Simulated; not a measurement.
## Relaxation of CsI

Computed with an electronic-structure code, DFT PBE, scalar-relativistic, plane waves, PAW. Run with 420 eV cutoff, 6×6×6 k-mesh, Gaussian smearing of 0.02 eV, no spin polarisation.

What was changed in NaI: Na → Cs on all its sites, cell and atoms relaxed.

Command:

```bash
dft run input.yaml --threads 1 --pin off --max-ram 2560MiB --backend cpu --events-out ev --progress --plain --runs-dir out
```

Input:

```yaml
crystal:
  lattice:
    - [0.0, 3.825041423, 3.825041423]
    - [3.825041423, 0.0, 3.825041423]
    - [3.825041423, 3.825041423, 0.0]
  atoms:
    - { symbol: Cs, position: [0.0, 0.0, 0.0] }
    - { symbol: I, position: [0.5, 0.5, 0.5] }
basis:
  ecutwfc: 420
kpoints:
  mp_grid: { grid: [6, 6, 6] }
hamiltonian:
  xc: pbe
scf:
  occupations: { method: gaussian, width: 0.02 }
output:
  forces: true
  stress: true
  eigenvalues: true
relax:
  adjacent_minimum: "off"
  f_tol: 0.01
  max_steps: 60
  cell: { stress_tol: 0.1 }
```

F is the free energy. Steps run on the plane waves of an earlier cell, but the last one, and at times one on the way, on a freshly chosen basis, so a repeated geometry can differ a little in energy.

Steps:

```csv
step,F − F(1) (eV),largest force component (eV/Å),V (Å³/atom),P (GPa)
1,0.0000,0.000,55.964,0.80
2,-0.0127,0.000,57.572,0.48
3,-0.0210,0.000,60.158,0.06
4,-0.0213,0.000,60.158,0.06
```

Relaxed structure:

```yaml
crystal:
  lattice:
    - [0.00000, 3.91830, 3.91830]
    - [3.91830, 0.00000, 3.91830]
    - [3.91830, 3.91830, 0.00000]
  atoms:
    - { symbol: Cs, position: [0.00000, 0.00000, 0.00000] }
    - { symbol: I, position: [0.50000, 0.50000, 0.50000] }
```

Symmetry: Fm-3m, No. 225, cubic system. Conventional cell: a = 7.837 Å, b = 7.837 Å, c = 7.837 Å, α = 90.00°, β = 90.00°, γ = 90.00°. Around Cs (site symmetry m-3m) lie 6 I at 3.92 Å. Around I (site symmetry m-3m) lie 6 Cs at 3.92 Å.

The run converged. Time: 7.3 s on 1 thread of Intel(R) Xeon(R) Platinum 8375C CPU @ 2.90GHz (Ice Lake), on a shared host, peak memory 0.52 GiB.